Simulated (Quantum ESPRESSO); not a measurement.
## SnS under changes of volume

One of the cells (24.863 Å³/atom); the others are scaled copies at fixed shape and fractional positions:

```
Sn S
1.0
     2.07400   -5.74000    0.00000
     2.07400    5.74000    0.00000
     0.00000    0.00000    4.17700
Sn S
2 2
Direct
  0.12000 0.88000 0.75000
  0.88000 0.12000 0.25000
  0.34900 0.65100 0.75000
  0.65100 0.34900 0.25000
```

Measurements of this composition are mostly on another form, of space group No. 62.

```yaml
Program: Quantum ESPRESSO 7.5
Functional: LDA
Potentials_or_basis: PseudoDojo 0.4.1 SR LDA standard
Cutoff: 980 eV
Density_cutoff: 3918 eV
k_mesh: 5 × 5 × 5
Occupations: fermi-dirac, width 0.05 eV
Spin: no spin polarisation
```

```csv
volume (Å³/atom),energy over the lowest point (meV/atom),pressure (GPa),gap on the mesh (eV),largest force (eV/Å)
23.371,0.00,-2.6,0.80,0.208
23.869,9.78,-3.7,0.85,0.326
24.366,?,?,?,?
24.863,39.27,-5.7,0.94,0.540
25.360,58.25,-6.5,0.97,0.636
25.858,79.64,-7.3,0.99,0.727
26.355,103.16,-7.9,1.01,0.811
```

**Question.** What does the run at 24.366 Å³/atom give?

**Answer.** Energy over the lowest point 22.99 meV/atom; pressure -4.8 GPa; gap on the mesh 0.90 eV; largest force 0.437 eV/Å.

Worked out: A Birch-Murnaghan fit of order 3 (a polynomial in V^(-2/3)) to the other rows has no minimum within the range. It gives 23.00 meV/atom at 24.366 Å³/atom, against the run's 22.99, and -dE/dV = -4.8 GPa, against -4.8. A parabola through the other rows of the gap, of slope 2.07 eV per unit of ln V there, gives 0.90 eV, against the run's 0.90.

Energies are extrapolated to zero smearing.

Caveats: spin-orbit coupling is left out, which moves the levels of the heavy elements; an odd mesh through Γ misses points on the zone boundary, where band edges often lie; the cell was measured hot, at 905 K.

Timing: 7 timed runs behind this (LDA single point; inputs of 4 atoms) needed 72 to 82 s of wall time each (median 76 s), on one thread of Arm Neoverse V2. Launch command: `OMP_NUM_THREADS=1 pw.x -in pw.in > pw.out`. The hosts were shared with other jobs.
